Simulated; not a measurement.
# MnH2O2 (Pyrochroite) (P-3m1): further runs

The runs below take MnH2O2 (Pyrochroite) through relaxation of cell and atoms, with PBEsol, r2SCAN.

Program: an electronic-structure code. These are calculated values, not measurements. Logs are shortened: lines on timing, memory, paths and dates and some standing lists are left out, and cuts for length are marked.

**1. The structure**

It takes space group P-3m1 (No. 164, trigonal). Conventional cell: a = 3.250 Å, b = 3.250 Å, c = 4.480 Å, α = 90.00°, β = 90.00°, γ = 120.00°. Mn (site symmetry -3m) is surrounded by 6 O at 2.13 Å. O (site symmetry 3m) has 1 H at 0.99 Å as nearest neighbours. H (site symmetry 3m) has 1 O at 0.99 Å as nearest neighbours.

**2. Relaxation of cell and atoms, PBEsol, collinear spin, ferromagnetic start**

Input file input.yaml:

```yaml
crystal:
  lattice:
    - [3.25, 0.0, 0.0]
    - [-1.625, 2.8145825623, 0.0]
    - [0.0, 0.0, 4.48]
  atoms:
    - { symbol: Mn, position: [0.0, 0.0, 0.0], spin: 4.0 }
    - { symbol: O, position: [0.6666666667, 0.3333333333, 0.774] }
    - { symbol: O, position: [0.3333333333, 0.6666666667, 0.226] }
    - { symbol: H, position: [0.6666666667, 0.3333333333, 0.554] }
    - { symbol: H, position: [0.3333333333, 0.6666666667, 0.446] }
hamiltonian:
  xc: pbesol
  pseudopotentials: { kind: paw }
magnetization:
  spin_polarized: true
kpoints:
  mp_grid: { grid: [9, 9, 6] }
scf:
  occupations: { method: fermi_dirac, width: 0.05 }
output:
  forces: true
  stress: true
  eigenvalues: true
relax:
  f_tol: 0.01
  max_steps: 40
  cell: { stress_tol: 0.05 }
```

Potentials or basis: built-in PAW.

Run with:

```sh
> dft run input.yaml --threads 2 --pin off --max-ram 5632MiB --backend cpu --events-out ev --progress --plain --runs-dir out
```

Standard output:

```text
Warning: RAYON_NUM_THREADS=2 ignored (pool sized by the plan → 2); use --threads N
Engine: dft, x86_64-unknown-linux-gnu
Pseudopotentials: kind: paw
Pseudopotential: Mn, paw, valence charge 15, recommended cutoff 420 eV (normal), Mn.paw
Pseudopotential: O, paw, valence charge 6, recommended cutoff 420 eV (normal), O.paw
Pseudopotential: H, paw, valence charge 1, recommended cutoff 420 eV (normal), H.paw
Functional definition: PBEsol
  exchange = pbesol_x
  correlation = pbesol_c
Crystal: 5 atoms, lattice volume = 40.980 Å³
Basis set: ecut = 420 eV, 795 PW (Γ), exchange–correlation on 48×48×60 points (8 copies of the dense FFT grid, shifted against one another)
Bands: 22, of which v1, the nominal top of the filled ones, is band 15 counted from 1 (14 counted from 0)
Symmetry: 12 space group operations
Space group: P-3m1 (ITA 164), of the structure as read, at distance tolerance 3.4e-5 Å
Magnetic group: BNS 164.85 (UNI 1315), of the structure as read, at distance tolerance 3.4e-5 Å
k-points: 62 of 486
Non-local potential: Mn, projectors of the file, l = 0: 3, l = 1: 2, l = 2: 3, l = 3: 1
Non-local potential: O, projectors of the file, l = 0: 2, l = 1: 2, l = 2: 1
Non-local potential: H, projectors of the file, l = 0: 2, l = 1: 1
PAW form: soft (Blöchl's): semilocal exchange-correlation on the pseudo side does not see the compensation charge
PAW frozen core: Mn, regenerated for the run's functional, and the local potential with it (the file was generated under x = pbe(κ = 0.804, μ = 0.2195149727645171), c = pbe(β = 0.06672455060314922))
PAW frozen core: O, regenerated for the run's functional, and the local potential with it (the file was generated under x = pbe(κ = 0.804, μ = 0.2195149727645171), c = pbe(β = 0.06672455060314922))
PAW one-centre angular grid: Mn, 590 points (default); XC on 64 Gauss nodes
PAW one-centre angular grid: O, 110 points (default); XC on 64 Gauss nodes
PAW one-centre angular grid: H, 110 points (default); XC on 64 Gauss nodes
Initial density: superposition of atomic densities (chi_scale 0.1, normalization cell, long waves kept (reshape's long-wave potential 0.10 eV rms))
Starting moments: Σ|m| = 4 μB on 1 of 5 sites
Initial wavefunctions: pseudopotential atomic-orbital guess
Functional: x = pbesol(κ = 0.804, μ = 0.12345679012345678), c = pbesol(β = 0.046)
SCF iter   1: F=—  HF=-5025.227742 eV  |F-HF|=—  |Δ(HF+E_count)|=         —  Δρ=1.46e-1 (↑1.46e-1 ↓7.06e-2)  dr2=1.96e1  dr2_m=7.83e-1  M=4.491 μB ∫|m|=4.491 μB  β_m=0.30  ethr=3.10e-3  ⟨swp⟩=5.2  Hψ=10896  notcnv=0
Mixer restart at iter 1: flushing history
preconditioner: auto → none  [metal: Δε(μ)=0.006 eV  Ē_g=13.567 eV  σ=0.050 eV  W_gap=0.03  n_scr=8 (ndim 8)  ℏωp=26.6 eV  f_vac=0.000  D(μ)=4.47/eV (n_scr^D=54)  sad-step TF]
SCF iter   2: F=—  HF=-5023.423622 eV  |F-HF|=—  |Δ(HF+E_count)|=    1.80e0  Δρ=8.91e-2 (↑8.91e-2 ↓2.76e-2)  dr2=6.59e0  dr2_m=6.78e-1  M=4.873 μB ∫|m|=4.873 μB  β_m=0.45  ethr=3.10e-3  ⟨swp⟩=2.9  Hψ=6563  notcnv=0  defer=186
SCF iter   3: F=—  HF=-5022.060503 eV  |F-HF|=—  |Δ(HF+E_count)|=    1.36e0  Δρ=2.45e-2 (↑2.45e-2 ↓2.31e-2)  dr2=4.90e-1  dr2_m=4.58e-2  M=4.991 μB ∫|m|=4.991 μB  β_m=0.47  ethr=3.10e-3  ⟨swp⟩=3.2  Hψ=6712  notcnv=0  defer=185
SCF iter   4: F=—  HF=-5021.976853 eV  |F-HF|=—  |Δ(HF+E_count)|=   8.36e-2  Δρ=1.18e-2 (↑8.78e-3 ↓1.18e-2)  dr2=8.52e-2  dr2_m=9.66e-3  M=5.000 μB ∫|m|=5.000 μB  β_m=0.49  ethr=1.69e-3  ⟨swp⟩=2.7  Hψ=5290  notcnv=0  defer=185
SCF iter   5: F=—  HF=-5021.991864 eV  |F-HF|=—  |Δ(HF+E_count)|=         —  Δρ=5.78e-3 (↑3.18e-3 ↓5.78e-3)  dr2=1.04e-2  dr2_m=2.91e-3  M=5.000 μB ∫|m|=5.000 μB  β_m=0.49  ethr=2.94e-4  ⟨swp⟩=2.6  Hψ=4682  notcnv=0  defer=184
Mixer restart at iter 5: flushing history
SCF iter   6: F=—  HF=-5022.006617 eV  |F-HF|=—  |Δ(HF+E_count)|=   1.48e-2  Δρ=2.86e-3 (↑2.44e-3 ↓2.86e-3)  dr2=1.31e-3  dr2_m=2.21e-3  M=5.000 μB ∫|m|=5.000 μB  β_m=0.63  ethr=3.58e-5  ⟨swp⟩=2.0  Hψ=5131  notcnv=0  defer=184
SCF iter   7: F=—  HF=-5022.014710 eV  |F-HF|=—  |Δ(HF+E_count)|=   8.09e-3  Δρ=1.94e-3 (↑1.05e-3 ↓1.94e-3)  dr2=2.07e-3  dr2_m=2.75e-4  M=5.000 μB ∫|m|=5.000 μB  β_m=0.74  ethr=4.50e-6  ⟨swp⟩=2.0  Hψ=4968  notcnv=0  defer=184
SCF iter   8: F=—  HF=-5022.016418 eV  |F-HF|=—  |Δ(HF+E_count)|=   1.71e-3  Δρ=9.00e-4 (↑9.00e-4 ↓4.83e-4)  dr2=5.19e-4  dr2_m=2.13e-5  M=5.000 μB ∫|m|=5.000 μB  β_m=0.62  ethr=4.50e-6  ⟨swp⟩=2.1  Hψ=5167  notcnv=0  defer=184
[... 77 lines left out ...]
SCF iter   1: F=—  HF=-5022.079048 eV  |F-HF|=—  |Δ(HF+E_count)|=         —  Δρ=5.75e-5 (↑5.75e-5 ↓5.47e-5)  dr2=2.17e-7  dr2_m=9.21e-9  M=5.000 μB ∫|m|=5.000 μB  β_m=0.65  ethr=2.88e-8  ⟨swp⟩=3.6  Hψ=18816  notcnv=0
preconditioner: auto → none  [insulator: Δε(μ)=0.345 eV  Ē_g=13.700 eV  σ=0.050 eV  W_gap=0.88  n_scr=8 (ndim 8)  ℏωp=25.9 eV  f_vac=0.030  D(μ)=0.01/eV (n_scr^D=0)  ε∞_Penn≈4.6]
SCF iter   2: F=—  HF=-5022.079074 eV  |F-HF|=—  |Δ(HF+E_count)|=   2.63e-5  Δρ=2.14e-5 (↑2.14e-5 ↓1.92e-5)  dr2=8.17e-8  dr2_m=2.86e-9  M=5.000 μB ∫|m|=5.000 μB  β_m=0.51  ethr=7.50e-10  ⟨swp⟩=2.0  Hψ=4034  notcnv=0
SCF iter   3: F=—  HF=-5022.079077 eV  |F-HF|=—  |Δ(HF+E_count)|=   2.94e-6  Δρ=1.07e-5 (↑1.04e-5 ↓1.07e-5)  dr2=2.22e-8  dr2_m=8.03e-10  M=5.000 μB ∫|m|=5.000 μB  β_m=0.47  ethr=2.82e-10  ⟨swp⟩=2.0  Hψ=3902  notcnv=0
SCF iter   4: F=—  HF=-5022.079078 eV  |F-HF|=—  |Δ(HF+E_count)|=   1.01e-6  Δρ=1.25e-6 (↑1.25e-6 ↓1.06e-6)  dr2=2.41e-10  dr2_m=3.54e-10  M=5.000 μB ∫|m|=5.000 μB  β_m=0.73  ethr=7.64e-11  ⟨swp⟩=2.0  Hψ=3861  notcnv=0
SCF iter   5: F=—  HF=-5022.079078 eV  |F-HF|=—  |Δ(HF+E_count)|=   3.24e-7  Δρ=5.82e-7 (↑5.82e-7 ↓4.85e-7)  dr2=2.84e-10  dr2_m=3.64e-11  M=5.000 μB ∫|m|=5.000 μB  β_m=0.68  ethr=1.00e-12  ⟨swp⟩=2.1  Hψ=4444  notcnv=0
SCF iter   6: F=—  HF=-5022.079078 eV  |F-HF|=—  |Δ(HF+E_count)|=  8.28e-11  Δρ=1.72e-7 (↑1.72e-7 ↓1.59e-7)  dr2=9.24e-12  dr2_m=4.52e-12  M=5.000 μB ∫|m|=5.000 μB  β_m=0.71  ethr=1.00e-12  ⟨swp⟩=2.0  Hψ=4402  notcnv=0
SCF iter   7: F=-5022.079078 eV  HF=-5022.079078 eV  |F-HF|=5.46e-12  |Δ(HF+E_count)|=  1.20e-10  Δρ=7.07e-8 (↑4.35e-8 ↓7.07e-8)  dr2=2.05e-12  dr2_m=8.27e-13  M=5.000 μB ∫|m|=5.000 μB  ethr=1.00e-12  ⟨swp⟩=2.8  Hψ=8133  notcnv=0
SCF 7 converged in 7 iterations: F = -5022.079078 eV  dr2 = 2.05e-12
relax step   7: F+E_penalty+E_count = -5022.07907774 eV  Δ(F+E_penalty+E_count) = -9.923e-4 eV  max|allowed force component| = 3.645e-3 eV/Å  Δτ_max = 0.0000 Å  P = +0.044 GPa  Ω = 43.083 Å³  stress off target by 4.94e-2 GPa  SCF on the basis re-selected at this cell (its energy is not comparable with the rows above)  (7 SCF iters)
basis re-selected at this cell: Δ(F+E_penalty+E_count) = -9.923e-4 eV, ΔP = +0.013 GPa vs the last step (what re-selecting the basis moved, of the pressure what is left beyond the Pulay correction that the steps carried, after the strain that the cell walked since its last selection, with what the two solves' SCF thresholds leave and, on support functions, any second-order correction that the steps lacked; it is no measure of the basis error at this ecutwfc). This SCF's stress stands 4.94e-2 GPa from its target on what of the cell is left free (relax.cell.stress_tol is 5.00e-2 GPa) and its largest allowed force component is 3.64e-3 eV/Å (relax.f_tol is 1.00e-2 eV/Å): within both
SCF converged after 7 iterations
Magnetization: 5.0000 μB (17.0000 up, 12.0000 down)
Absolute magnetization: 5.0000 μB (∫|ρ↑−ρ↓|, with the PAW one-centre terms)
Spin contamination: 0.0044 ħ² per cell (⟨S²⟩ above its minimum at these occupations)
Per-site moments (μB) at R_I (Å): [(4.163051824162582, 0.8998572761195347), (0.04664710678188684, 0.40391987453258094), (0.046647106781886945, 0.40391987453258105), (0.004601853107931892, 0.40391987453258094), (0.004601853107931886, 0.40391987453258105)]
Free energy (F): -5022.079078 eV
Harris-Foulkes:  -5022.079078 eV  (|F-HF|=5.46e-12)
Internal energy: -5022.078955 eV  (E = F + TS)
E sigma→0 (E₀):  -5022.079017 eV
Entropy (-TS):   -0.000122 eV (-0.024 meV/atom)
Fermi energy:    8.199870 eV
--- Per-component energies (eV) ---
  E_band       = -373.575923
  E_kinetic    = 675.734944
  E_local      = -3358.899964  (includes V_loc(G=0)·N_el)
  E_nonlocal   = 357.095388
  E_hartree    = 1342.564928
  E_xc         = -271.872351
  E_vxc        = -349.256244  (∫ρ·V_xc dr)
  E_paw        = -1585.031336  (= ΣΔE_a)
  E_vpaw       = -383.382387  (= ΣTr[D̂ρ^β])
  E_aug_tail   = 0.002430  (compensation charges beyond the density's cutoff)
  E_ewald      = -2181.913220
  E_core_change = 0.240226  (= ΣΔE_core)
  E_smearing   = -0.000122  (= −TS)
  E_closure    = -0.000000  (closes the sum)
  Σ components = -5022.079078   (vs F -5022.079078, Δ=0.00e0)
--- Forces (eV/Å), atoms counted from 1 ---
  atom   1  Mn     0.00000000    -0.00000000     0.00000000
  atom   2  O     -0.00000000     0.00000000    -0.00364467
  atom   3  O     -0.00000000    -0.00000000     0.00364467
  atom   4  H      0.00000000     0.00000000     0.00324135
  atom   5  H     -0.00000000    -0.00000000    -0.00324135
  max |Σ_I F_I| component: 4.41e-18 eV/Å
--- Stress (GPa, compression-positive) ---
        0.049366       0.000000      -0.000000
        0.000000       0.049366      -0.000000
       -0.000000      -0.000000       0.033273
  P = ⅓ Tr σ = 0.0440 GPa (0.440 kbar)
--- Band table (eV; the first three rows and the last of 124) ---
  k-point 0 ↑: bands = ["-73.0067", "-41.9400", "-41.8683", "-41.8683", "-13.4269", "-12.1251", "-2.1191", "1.3722", "2.2408", "2.2408", "4.3862", "4.3862", "5.6020", "5.6020", "5.7021", "7.7812", "7.7812", "8.3036", "12.0452", "16.8705", "20.1976", "20.1976"]
  k-point 1 ↑: bands = ["-73.0067", "-41.9400", "-41.8683", "-41.8683", "-13.3537", "-12.2227", "-1.9418", "1.0748", "2.2673", "2.2673", "4.3297", "4.3297", "5.5964", "5.5964", "5.6863", "7.8267", "7.8267", "8.6997", "12.1856", "16.5031", "19.8948", "20.1777"]
  k-point 2 ↑: bands = ["-73.0067", "-41.9401", "-41.8683", "-41.8683", "-13.1519", "-12.4726", "-1.4707", "0.3951", "2.3238", "2.3238", "4.2158", "4.2158", "5.5844", "5.5844", "5.6553", "7.9158", "7.9158", "9.6393", "12.2352", "16.1713", "18.4693", "20.1745"]
  k-point 61 ↓: bands = ["-68.1026", "-37.1312", "-37.0736", "-37.0736", "-12.3094", "-12.3094", "-0.4328", "-0.4328", "2.7549", "3.1131", "3.1966", "3.1966", "10.0529", "10.1893", "10.1893", "11.3319", "11.3319", "14.5566", "14.5566", "14.7994", "17.5076", "18.1979"]
--- Relaxed structure (5 steps of the walk, 5 accepted, 2 SCFs on fresh bases) ---
  F+E_penalty+E_count = -5022.07907774 eV   max|allowed force component| = 3.645e-3 eV/Å   (the final SCF, on the basis selected at the relaxed cell)
  cell:  # Å, volume = 43.0832 Å³
    - [3.3031942919116104, 0.0, 1.210340219251932e-33]
    - [-1.6515971459558052, 2.8606501704312053, -2.2822667129766867e-33]
    - [1.668407440691724e-33, -2.6694519051067584e-33, 4.559410338204323]
  atoms:
    - { symbol: Mn, position: [-1.8000781539207193e-35, 3.9060321933593296e-35, -1.936075308009829e-19] }
    - { symbol: O, position: [0.6666666666666666, 0.3333333333333333, 0.7677011221535689] }
    - { symbol: O, position: [0.3333333333333333, 0.6666666666666666, 0.23229887784643105] }
    - { symbol: H, position: [0.6666666666666666, 0.3333333333333333, 0.5529365751612472] }
    - { symbol: H, position: [0.3333333333333333, 0.6666666666666666, 0.44706342483875283] }
```

It took 64 s on 2 threads of Intel Xeon at 2.50GHz (Skylake/Cascade Lake), shared host; peak memory 0.44 GiB.

Results:

```yaml
Free_energy: -5022.0791 eV
Relaxed_volume: 8.62 Å³/atom
Relaxed_cell: a = 3.303 Å, b = 3.303 Å, c = 4.559 Å, α = 90.00°, β = 90.00°, γ = 120.00°
Space_group_after_relaxing_to_0.05_Å: P-3m1 (No. 164)
Energy_gained_by_relaxing: 12.6 meV/atom
Ionic_steps: 7
Pressure_after_relaxing: 0.0 GPa
Largest_force_after_relaxing: 0.004 eV/Å
Band_gap_on_the_k_mesh: 0.34 eV, indirect (least direct gap 0.52 eV)
Net_moment: 5.00 μB per cell
Absolute_moment: 5.00 μB per cell
Site_moments: Mn +4.16; O +0.05; H +0.00 μB
```

Forces on the atoms (eV/Å):
```
Mn   0.000  0.000  0.000
O    0.000  0.000 -0.004
O    0.000  0.000  0.004
H    0.000  0.000  0.003
H    0.000  0.000 -0.003
```

Step by step:
```
step  energy change (eV)  largest force (eV/Å)  volume (Å³)
   1              0.0000                0.8937        40.98
   2             -0.0475                0.2875        42.35
   3             -0.0517                0.0143        42.74
   4             -0.0510                0.0035        42.89
   5             -0.0625                0.0058        42.89
   6             -0.0618                0.0035        43.08
   7             -0.0628                0.0036        43.08
```

Final structure:
```
Mn O H
1.0
     3.30319    0.00000    0.00000
    -1.65160    2.86065    0.00000
     0.00000    0.00000    4.55941
Mn O H
1 2 2
Direct
  0.00000 0.00000 0.00000
  0.66667 0.33333 0.76770
  0.33333 0.66667 0.23230
  0.66667 0.33333 0.55294
  0.33333 0.66667 0.44706
```

Caveat: odd divisions of the mesh miss points on the zone boundary, where band edges often lie, so the gap on the mesh can be too wide; the plane-wave basis is chosen anew once the cell has moved, so the energies of steps on either side of that aren't comparable; the pressure holds a Pulay correction of +0.8 GPa for the finite cutoff; a cell with one magnetic atom can't hold antiferromagnetic order, which such compounds often take; the PAW data sets come from PBE, with cores solved anew for the run's functional, which leaves a small shift of forces and pressure. Zero-point motion and thermal expansion aren't in these numbers.

[end of part 1 of 2]
